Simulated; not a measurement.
NaFeO2:

```
CELL_PARAMETERS angstrom
1.50900 0.87122 5.33705
-1.50900 0.87122 5.33705
0.00000 -1.74245 5.33705
ATOMIC_POSITIONS crystal
Fe 0.50000 0.50000 0.50000
Na 0.00000 0.00000 0.00000
O 0.23486 0.23486 0.23486
O 0.76514 0.76514 0.76514
```

The cell is a database's computed one.

Base run:

| Quantity | Value |
| --- | --- |
| Program | unnamed code |
| Functional | PBE |
| Potentials or basis | built-in PAW |
| Cutoff | 420 eV (not typed: the program's choice for these potentials) |
| k mesh | 7 × 7 × 7 |
| Occupations | fermi-dirac, width 0.05 eV |
| Spin | collinear spin, ferromagnetic start |
| Starting moments | [3.0, 0.0, 0.0, 0.0] μB |

Its results: band gap on the k mesh none (metal or under the smearing width); pressure 5.0 GPa; net moment 4.81 μB per cell; site moments Fe +3.74; Na +0.01; O +0.35 μB; largest force 0.152 eV/Å.

Problem. The run is repeated on the same cell with these changes: hubbard terms from none to Fe d U = 4 eV; hubbard projectors from none to ortho-atomic (the default). What comes out?

Solution. Band gap on the k mesh 1.41 eV, indirect (least direct gap 1.58 eV); pressure 7.1 GPa; net moment 5.00 μB per cell; site moments Fe +3.95; Na +0.01; O +0.32 μB; largest force 0.202 eV/Å.

The U term pushes filled and empty states of the shell apart.

Caveats: a cell with one magnetic atom can't hold antiferromagnetic order, which such compounds often take; the density of states is complete only up to the lowest level of the last band computed; semilocal functionals often make such compounds metallic where correlation or magnetic order opens a gap, which also shifts bond lengths (some runs); the magnetic or orbital state may not be the lowest (some runs); odd divisions of the mesh miss points on the zone boundary, where band edges often lie, so the gap on the mesh can be too wide (some runs).

A k mesh can miss the band edges.

Run times: of two timed runs behind this (inputs of 4 atoms), the shorter needed 3 s of wall time and the longer 4.1 s, on 2 threads of AMD EPYC 9R45 (Zen 5). Launch command: `dft run input.yaml --threads 2 --pin off --max-ram 5632MiB --backend cpu --events-out ev --progress --plain --runs-dir out`. The hosts were shared with other jobs. The program was a development build.
